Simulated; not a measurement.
# CdS (F-43m): PBEsol against r²SCAN

```yaml
crystal:
  lattice:
    - [0.00000, 2.91228, 2.91228]
    - [2.91228, 0.00000, 2.91228]
    - [2.91228, 2.91228, 0.00000]
  atoms:
    - { symbol: Cd, position: [0.00000, 0.00000, 0.00000] }
    - { symbol: S, position: [0.75000, 0.75000, 0.75000] }
```

This cell (24.70 Å³ an atom) was relaxed by PAW under PBEsol, and each functional gets its own cell relaxed so. Quantity: Kohn-Sham band edges (generalised Kohn-Sham for r²SCAN; the gap between refined extrema, the direct gap on the fine mesh).

Runs: (1) PBEsol, all-electron LAPW, scalar-relativistic; k mesh 6×6×6, fixed occupations, basis error target 1 meV/atom. (2) r²SCAN, all-electron LAPW, scalar-relativistic; k mesh 8×8×8, fixed occupations, basis error target 1 meV/atom.

Under PBEsol: gap = 1.01 eV, least direct gap = 1.01 eV, electron conductivity mass = 0.112 mₑ, ε∞ without local fields (PAW) = 6.84.

Problem. Which way does r²SCAN move the volume, and by how much?

Solution. a = 5.879 Å, 25.39 Å³ an atom: 2.8 % larger.

Problem. What does r²SCAN give for these quantities?

Solution. 

| quantity | PBEsol | r²SCAN | change |
| --- | --- | --- | --- |
| gap | 1.01 eV | 1.55 eV | +53 % |
| least direct gap | 1.01 eV | 1.55 eV | +53 % |
| electron conductivity mass | 0.112 mₑ | 0.152 mₑ | +36 % |
| ε∞ without local fields (PAW) | 6.84 | 5.68 | -17 % |

Known limits: no spin-orbit coupling on heavy atoms; semilocal gaps are low, and light masses and ε∞ follow the gap.

Cost: 6 timed runs behind this (inputs of 2 atoms) needed 7.4 to 70 s of wall time each (median 37 s), on one thread of Arm Neoverse V2 or Intel Xeon 6975P-C (Granite Rapids). Of these: r2SCAN band structure (2 runs), 34 to 41 s each; PBEsol band structure (2 runs), 42 to 70 s each. Each time covers all that its run computed. The hosts were shared, and the program was a development build.
